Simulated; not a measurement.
## BeSe under changes of volume

One of the cells (16.290 Å³/atom); the others are scaled copies at fixed shape and fractional positions:

```
Se Be
1.0
     0.00000    2.53500    2.53500
     2.53500    0.00000    2.53500
     2.53500    2.53500    0.00000
Se Be
1 1
Direct
  0.75000 0.75000 0.75000
  0.00000 0.00000 0.00000
```

| Property | Result |
| --- | --- |
| Program | unnamed code |
| Functional | PBE |
| Potentials or basis | built-in PAW |
| Cutoff | 420 eV (not typed: the program's choice for these potentials) |
| k mesh | 9 × 9 × 9 |
| Occupations | fermi-dirac, width 0.05 eV |
| Spin | no spin polarisation |

| volume (Å³/atom) | energy over the lowest point (meV/atom) | pressure (GPa) | gap on the mesh (eV) |
| --- | --- | --- | --- |
| 15.313 | 68.66 | 12.0 | 2.47 |
| 15.639 | 46.82 | 9.6 | 2.52 |
| 15.965 | ? | ? | ? |
| 16.290 | 16.77 | 5.4 | 2.62 |
| 16.616 | 7.74 | 3.5 | 2.66 |
| 16.942 | 2.26 | 1.9 | 2.70 |
| 17.268 | 0.00 | 0.4 | 2.74 |

Problem. What does the run at 15.965 Å³/atom give?

Solution. Energy over the lowest point 29.66 meV/atom; pressure 7.4 GPa; gap on the mesh 2.57 eV.

Worked out: A Birch-Murnaghan fit of order 3 (a polynomial in V^(-2/3)) to the other rows has its minimum at 17.35 Å³/atom, just outside them, with B0 = V·E''(V) = 76 GPa and B' = 3.8. It gives 29.65 meV/atom at 15.965 Å³/atom, against the run's 29.66, and -dE/dV = 7.4 GPa, against 7.4. A straight line through the other rows of the gap, of slope 2.25 eV per unit of ln V, gives 2.57 eV, against the run's 2.57.

Energies are extrapolated to zero smearing.

Caveats: odd divisions of the mesh miss points on the zone boundary, where band edges often lie, so the gap on the mesh can be too wide.

A mesh can miss the band edges. Spin-orbit coupling on Se is left out.

Run times: 7 timed runs behind this (PBE single point; inputs of 2 atoms) needed 0.82 to 0.93 s of wall time each (median 0.86 s), on 2 threads of Arm Neoverse V1. Launch command: `dft run input.yaml --threads 2 --pin off --max-ram 5632MiB --backend cpu --events-out ev --progress --plain --runs-dir out`. The hosts were shared, and the program was a development build.
